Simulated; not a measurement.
**SnI₄: do the settings matter for the field gradients?**

Cell: a computed structure from the Materials Project (it need not be an observed phase), taken as it stands.

```
Sn I
1.0
    12.61587    0.00000    0.00000
     0.00000   12.61587    0.00000
     0.00000    0.00000   12.61587
Sn I
8 32
Direct
  0.13170 0.13170 0.13170
  0.36830 0.86830 0.63170
  0.63170 0.36830 0.86830
  0.86830 0.63170 0.36830
  0.86830 0.86830 0.86830
  0.63170 0.13170 0.36830
  0.36830 0.63170 0.13170
  0.13170 0.36830 0.63170
  0.25461 0.25461 0.25461
  0.24539 0.74539 0.75461
  0.75461 0.24539 0.74539
  0.74539 0.75461 0.24539
  0.74539 0.74539 0.74539
  0.75461 0.25461 0.24539
  0.24539 0.75461 0.25461
  0.25461 0.24539 0.75461
  0.01338 0.00412 0.25516
  0.25516 0.01338 0.00412
  0.00412 0.25516 0.01338
  0.49588 0.74484 0.51338
  0.75516 0.48662 0.99588
  0.99588 0.75516 0.48662
  0.24484 0.98662 0.50412
  0.74484 0.51338 0.49588
  0.50412 0.24484 0.98662
  0.51338 0.49588 0.74484
  0.98662 0.50412 0.24484
  0.48662 0.99588 0.75516
  0.98662 0.99588 0.74484
  0.74484 0.98662 0.99588
  0.99588 0.74484 0.98662
  0.50412 0.25516 0.48662
  0.24484 0.51338 0.00412
  0.00412 0.24484 0.51338
  0.75516 0.01338 0.49588
  0.25516 0.48662 0.50412
  0.49588 0.75516 0.01338
  0.48662 0.50412 0.25516
  0.01338 0.49588 0.75516
  0.51338 0.00412 0.24484
```

Sites (sets of like atoms) are named by element and the number of their first atom in this list.

Reference run. Level of theory: DFT, PBE, plane waves and PAW, scalar-relativistic, 420 eV cutoff, Γ-centred 3×3×3 k-points, Fermi–Dirac smearing 0.02 eV.

**Question.** The input is changed as follows: `kpoints.mp_grid.grid`: [3, 3, 3] → [1, 1, 1]; `scf.n_extra_bands`: not typed → 8. What happens to V_zz (10²¹ V/m²) and η?

**Answer.** 

```json
{"site": "Sn", "atom": "1", "V_zz reference": "-0.50", "η reference": "0.00", "V_zz changed": "-0.52", "η changed": "0.00"}
{"site": "I9", "atom": "9", "V_zz reference": "86.5", "η reference": "0.00", "V_zz changed": "87.1", "η changed": "0.00"}
{"site": "I17", "atom": "17", "V_zz reference": "84.5", "η reference": "0.01", "V_zz changed": "85.2", "η changed": "0.01"}
```

The largest change of V_zz is on I17, from 84.5 to 85.2. In per cent, |V_zz| changes by +1 on I (all sites that start above 0.5). SCF iterations: 7 and 8. In the changed run the k-mesh is coarser than the standard one, yet the gradients stay close to the reference.

On the reference run: Without spin–orbit coupling the gradients at and beside I can be off by some per cent, at some sites by more.

Cost: of two timed runs behind this (inputs of 40 atoms), the shorter took 13 s of wall time and the longer 60 s, on 4 threads of Intel Xeon 6975P-C (Granite Rapids). Launch command: `dft run input.yaml --threads 4 --pin off --max-ram 10240MiB --backend cpu --events-out ev --progress --plain --runs-dir out`. The hosts were shared, so the times are rough. The program was a development build.
